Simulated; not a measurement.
A (012) slab of Ti2C (R-3m (No. 166)), 10 planes, outer planes C (top) and Ti (bottom), with 15 atoms (Ti10C5) in a surface cell of A = 15.865 Å², as cut from the bulk:

```yaml
crystal:
  lattice:
    - [3.08351, 0.00000, 0.00000]
    - [0.00000, 5.14514, 0.00000]
    - [0.00000, 0.00000, 26.29805]
  atoms:
    - { symbol: Ti, position: [0.00000, 0.64782, 0.28519] }
    - { symbol: Ti, position: [0.50000, 0.17260, 0.28698] }
    - { symbol: C, position: [0.00000, 0.32042, 0.33372] }
    - { symbol: Ti, position: [0.50000, 0.46823, 0.38046] }
    - { symbol: Ti, position: [0.00000, 0.99301, 0.38225] }
    - { symbol: C, position: [0.50000, 0.14083, 0.42899] }
    - { symbol: Ti, position: [0.00000, 0.28865, 0.47574] }
    - { symbol: Ti, position: [0.50000, 0.81343, 0.47752] }
    - { symbol: C, position: [0.00000, 0.96125, 0.52426] }
    - { symbol: Ti, position: [0.50000, 0.10907, 0.57101] }
    - { symbol: Ti, position: [0.00000, 0.63385, 0.57279] }
    - { symbol: C, position: [0.50000, 0.78166, 0.61954] }
    - { symbol: Ti, position: [0.00000, 0.92948, 0.66628] }
    - { symbol: Ti, position: [0.50000, 0.45426, 0.66807] }
    - { symbol: C, position: [0.00000, 0.60208, 0.71481] }
```

The calculation used DFT PBE, scalar-relativistic, plane waves, PAW. Plane waves to 420 eV, a k mesh through Γ of 11×7×1 on the computed 15-atom cell and Gaussian smearing (0.10 eV); no spin polarisation. A dipole correction removes the field between periodic images along c.

Against the same 15 atoms in the bulk, the slab as cut lies 6.979 eV higher and the relaxed slab 6.363 eV higher.

(1) Work out the surface energy before and after relaxation.

(2) What is the ideal work of this cut, per area?

Answers

(1) The slab has two faces, so γ = (E_slab − N·E_bulk)/(2A), the mean of both. As cut: 6.979/(2 × 15.865) = 0.2199 eV/Å², and 1 eV/Å² = 16.02 J/m², so γ = 3.52 J/m². Relaxed: 6.363/(2 × 15.865) = 0.2005 eV/Å² = 3.21 J/m². Relaxation recovers 9 % of the cost of cutting.

(2) Griffith's ideal work is 2γ: 7.05 J/m² if the new faces stay rigid, 6.43 J/m² if they relax. One thickness was run, 10 planes, so γ can still shift with it.

Wall-clock times, where recorded: PBE single point (2 runs, 3 to 15 atoms), 24 to 75 s each on 2 threads; PBE cell relaxation (3 atoms), 68 s on one thread; PBE relaxation (15 atoms), 5.3 min on 2 threads. They ran on various Arm Neoverse and Intel Xeon processors. Launch command of the longest: `dft run input.yaml --threads 2 --pin off --max-ram 5120MiB --backend cpu --events-out ev --progress --plain --runs-dir out`. This isn't a like-for-like benchmark. The hosts were shared, so the times are rough. The program was a development build.
